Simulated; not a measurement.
Runs of the program on CaCl2. Symmetry: P4_2/mnm, No. 136, tetragonal system. Conventional cell: a = 6.405 Å, b = 6.405 Å, c = 4.184 Å, α = 90.00°, β = 90.00°, γ = 90.00°. Ca (site symmetry mmm) is surrounded by 6 Cl at 2.75 Å. Cl (site symmetry m2m) is surrounded by 3 Ca at 2.75 Å. The cell comes from a database or a generator and needn't be the stable form of this composition.

```tsv
task	level	cell	cutoff (eV)	points for each segment of the path	gap on the mesh (eV)	pressure (GPa)	relaxed volume (Å³/atom)
relaxation of cell and atoms	PBEsol	relaxed	420	-	5.24	0.0	27.73
relaxation of cell and atoms	r2SCAN	relaxed	500	-	5.92	0.0	28.45
relaxation of cell and atoms	LDA	relaxed	420	-	(b)	0.0	26.37
band structure	r2SCAN	as given	500	14	5.92	(a)	-
```

Alike in all rows: potentials or basis built-in PAW; no spin polarisation; k mesh 4 × 4 × 7; smearing fermi-dirac 0.05 eV.

Q: Estimate the missing entries.

A: (a) -0.2; (b) 5.06.

Caveats: the PAW data sets come from PBE, with cores solved anew for the run's functional, which leaves a small shift of forces and pressure; odd divisions of the mesh miss points on the zone boundary, where band edges often lie, so the gap on the mesh can be too wide (some runs); the plane-wave basis is chosen anew once the cell has moved, so the energies of steps on either side of that aren't comparable (some runs).

A k mesh can miss the band edges.

Runs at the PBE level aren't shown here.

Wall time of the runs with 6 atoms in the input: PBEsol cell relaxation, 54 s; LDA cell relaxation, 66 s; r2SCAN cell relaxation, 76 s; r2SCAN band structure, 92 s. They ran on 2 threads of Intel Xeon at 2.5 GHz (Skylake/Cascade Lake). Launch command: `dft run input.yaml --threads 2 --pin off --max-ram 5632MiB --backend cpu --events-out ev --progress --plain --runs-dir out`. This isn't a like-for-like benchmark. The hosts were shared, and the program was a development build.
